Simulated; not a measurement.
Runs of the program on MnIr. It takes space group R-3m (No. 166, trigonal). The conventional cell has a = 2.649 Å, b = 2.649 Å, c = 12.720 Å, α = 90.00°, β = 90.00°, γ = 120.00°. Around Ir (site symmetry -3m) lie 6 Mn at 2.61 Å and 6 Ir at 2.65 Å. Mn (site symmetry -3m) is surrounded by 6 Ir at 2.61 Å and 6 Mn at 2.65 Å. The cell comes from a database or a generator and needn't be the stable form of this composition.

```tsv
spin	fixed moment (μB)	k mesh	gap on the mesh (eV)	pressure (GPa)	moment (μB)
off	-	12 × 12 × 12	none	(a)	-
collinear, ferromagnetic start	-	12 × 12 × 12	none	-7.8	1.19
collinear, program default start	0.0	10 × 10 × 10	-	(b)	0.00
collinear, ferromagnetic start	1.1	10 × 10 × 10	-	-8.9	1.10
```

Alike in all rows: task single point; level PBEsol; potentials or basis built-in PAW; cell as given; cutoff (eV) 420; smearing fermi-dirac 0.05 eV.

Fill in the values left out.

(a) -11.9; (b) -12.0.

Caveats: the PAW data sets come from PBE, with cores solved anew for the run's functional, which leaves a small shift of forces and pressure; the total moment is fixed, so each spin has its own Fermi level (some runs); the thresholds are loose for stress (some runs); the moment fell far below its start of 4 μB, so a state of higher moment may lie lower in energy (some runs).

A k mesh can miss the band edges, and the runs leave out spin-orbit coupling on Ir.

A gap of «none» marks a metal or a gap under the smearing width.

Cost: 4 timed runs behind this (PBEsol single point; inputs of 2 atoms) took 8.5 to 48 s of wall time each, on 2 threads of Intel Xeon at 2.5 GHz (Skylake/Cascade Lake). Launch command: `dft run input.yaml --threads 2 --pin off --max-ram 5632MiB --backend cpu --events-out ev --progress --plain --runs-dir out`. The hosts were shared, and the program was a development build.
